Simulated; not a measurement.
BaCo2As2:

```
CELL_PARAMETERS angstrom
-2.00097 2.00097 6.19561
2.00097 -2.00097 6.19561
2.00097 2.00097 -6.19561
ATOMIC_POSITIONS crystal
Ba 0.00000 0.00000 0.00000
As 0.34292 0.34292 0.00000
As 0.65708 0.65708 0.00000
Co 0.25000 0.75000 0.50000
Co 0.75000 0.25000 0.50000
```

The cell is a database's computed one.

- Program: an electronic-structure code
- Task: relaxation of cell and atoms
- Functional: BLYP
- Potentials or basis: built-in PAW
- Cutoff: 420 eV (not typed: the program's choice for these potentials)
- k mesh: 9 × 9 × 9
- Occupations: fermi-dirac, width 0.05 eV
- Spin: collinear spin, ferromagnetic start
- Starting moments: [0.0, 0.0, 0.0, 2.0, 2.0] μB

At the start: volume 19.85 Å³/atom.

Q: How do energy, volume and symmetry change on relaxing?

A: It ends after 7 steps and the volume is 21.20 Å³/atom (+6.8 %); space group I4/mmm (No. 139, to 0.05 Å); moment 1.11 μB per cell.

Step by step:
| step | energy change (eV) | largest force (eV/Å) | volume (Å³) |
| --- | --- | --- | --- |
| 1 | 0.0000 | 0.8113 | 99.23 |
| 2 | -0.1200 | 0.5069 | 105.46 |
| 3 | -0.1434 | 0.0040 | 105.75 |
| 4 | -0.1434 | 0.0008 | 105.87 |
| 5 | -0.1469 | 0.0002 | 105.87 |
| 6 | -0.1469 | 0.0000 | 106.01 |
| 7 | -0.1469 | 0.0000 | 106.01 |

Final structure:
```cif
data_structure
_symmetry_space_group_name_H-M 'P 1'
_symmetry_Int_Tables_number 1
_cell_length_a 7.0222
_cell_length_b 7.0222
_cell_length_c 7.0222
_cell_angle_alpha 146.326
_cell_angle_beta 146.326
_cell_angle_gamma 48.362
_cell_volume 106.01
loop_
_atom_site_label
_atom_site_type_symbol
_atom_site_fract_x
_atom_site_fract_y
_atom_site_fract_z
_atom_site_occupancy
Ba1 Ba 0.00000 0.00000 0.00000 1
As1 As 0.34467 0.34467 0.00000 1
As2 As 0.65533 0.65533 0.00000 1
Co1 Co 0.25000 0.75000 0.50000 1
Co2 Co 0.75000 0.25000 0.50000 1
```

Caveat: the plane-wave basis is chosen anew once the cell has moved, so the energies of steps on either side of that aren't comparable; the PAW data sets come from PBE, with cores solved anew for the run's functional, which leaves a small shift of forces and pressure.

The BLYP cell relaxation behind this (5 atoms in its input) took 68 s of wall time on 2 threads of AMD EPYC 9R45 (Zen 5), with a peak memory of 0.88 GiB. The command was `dft run input.yaml --threads 2 --pin off --max-ram 5632MiB --backend cpu --events-out ev --progress --plain --runs-dir out`. The host was shared with other jobs. The program was a development build.
